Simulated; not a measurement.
Input and command of a plane-wave DFT calculation:

```yaml
crystal:
  lattice:
    - [0.0, 0.0, -5.030760677]
    - [2.6097771943, -4.5202666971, 0.0]
    - [-5.2195543887, 1.0e-10, 0.0]
  atoms:
    - { symbol: H, position: [0.22617192, 0.1666666667, 0.3333333333] }
    - { symbol: H, position: [0.22617192, 0.6666666667, 0.3333333333] }
    - { symbol: H, position: [0.22617192, 0.1666666667, 0.8333333333] }
    - { symbol: H, position: [0.22617192, 0.6666666667, 0.8333333333] }
    - { symbol: H, position: [0.77382808, 0.3333333333, 0.1666666667] }
    - { symbol: H, position: [0.77382808, 0.8333333333, 0.1666666667] }
    - { symbol: H, position: [0.77382808, 0.3333333333, 0.6666666667] }
    - { symbol: H, position: [0.77382808, 0.8333333333, 0.6666666667] }
    - { symbol: C, position: [0.45291573, 0.1666666667, 0.3333333333] }
    - { symbol: C, position: [0.45291573, 0.6666666667, 0.3333333333] }
    - { symbol: C, position: [0.45291573, 0.1666666667, 0.8333333333] }
    - { symbol: C, position: [0.45291573, 0.6666666667, 0.8333333333] }
    - { symbol: C, position: [0.54708427, 0.3333333333, 0.1666666667] }
    - { symbol: C, position: [0.54708427, 0.8333333333, 0.1666666667] }
    - { symbol: C, position: [0.54708427, 0.3333333333, 0.6666666667] }
    - { symbol: C, position: [0.54708427, 0.8333333333, 0.6666666667] }
basis:
  ecutwfc: 420
kpoints:
  mp_grid: { grid: [2, 2, 2], shift: [0.5, 0.5, 0.5] }
hamiltonian:
  xc: pbe
  dispersion: d3bj
scf:
  occupations: { method: fermi_dirac, width: 0.2241 }
  lower_state_search: "off"
  convergence: { dr2_threshold: 1.0e-07 }
output:
  forces: true
  stress: true
md:
  timestep: 0.25
  n_steps: 150
  ensemble: nvt_langevin
  temperature: 2600.0
  initial_velocities: maxwell_boltzmann
  seed: 56495
  friction: 0.02
```

```bash
dft run input.yaml --threads 4 --pin off --max-ram 5120MiB --backend cpu --events-out ev --progress --plain --runs-dir out
```

Processor: Intel(R) Xeon(R) Platinum 8488C (Sapphire Rapids), 4 threads, on a host shared with other jobs.

Question: Estimate time, memory and problem size.

Answer: About 50 s on 4 threads of Intel(R) Xeon(R) Platinum 8488C (Sapphire Rapids), with other jobs on the host, peak memory 0.42 GiB. It solves 38 bands at 4 k points (the mesh reduced by the symmetry that the task leaves, which can be less than the crystal's) with about 2315 plane waves, in 647 SCF iterations.
